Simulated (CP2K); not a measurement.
Runs of CP2K 2026.2 on ScF3. The structure is cubic, space group Pm-3m (No. 221). The conventional cell has a = 4.012 Å, b = 4.012 Å, c = 4.012 Å, α = 90.00°, β = 90.00°, γ = 90.00°. Sc (site symmetry m-3m) has 6 F at 2.01 Å as nearest neighbours. Around F (site symmetry 4/mmm) lie 2 Sc at 2.01 Å. 

| level | U | PLUS_U_METHOD | gap on the mesh (eV) |
| --- | --- | --- | --- |
| PBE+U | Sc d U = 8.0 eV | MULLIKEN | (a) |
| PBE+U | Sc d U = 2.0 eV | MULLIKEN | 6.80 |
| PBE+U | Sc d U = 6.0 eV | MULLIKEN | 7.88 |
| PBE+U | Sc d U = 4.0 eV | MULLIKEN | (b) |
| PBE | - | - | 6.28 |

Alike in all rows: task single point; potentials or basis GTH_POTENTIALS Sc GTH-PBE-q11, F GTH-PBE-q7; DZVP-MOLOPT-SR-GTH basis; no spin polarisation; cell as given; k mesh 5 × 5 × 5; smearing fermi-dirac 0.05 eV.

Estimate the missing entries.

(a) 7.85; (b) 7.34.

Caveats: an odd mesh through Γ misses points on the zone boundary, where band edges often lie; the basis of atomic orbitals isn't converged, which shifts pressures, moduli and gaps; this program's U acts on Mulliken populations of all basis functions of the shell, so it isn't the U of plane-wave codes (some runs); energies scatter by some meV and the pressure isn't listed (some runs).

Wall times with 4 atoms in the input: PBE+U single point (4 runs), 21 to 22 s each; PBE single point, 21 s. They ran on one thread of Arm Neoverse V2. Launch command: `OMP_NUM_THREADS=1 cp2k.psmp -i scf3_scf.inp -o scf3_scf.out`. The times give a sense of scale, and aren't a controlled comparison. The hosts were shared, so the times are rough.
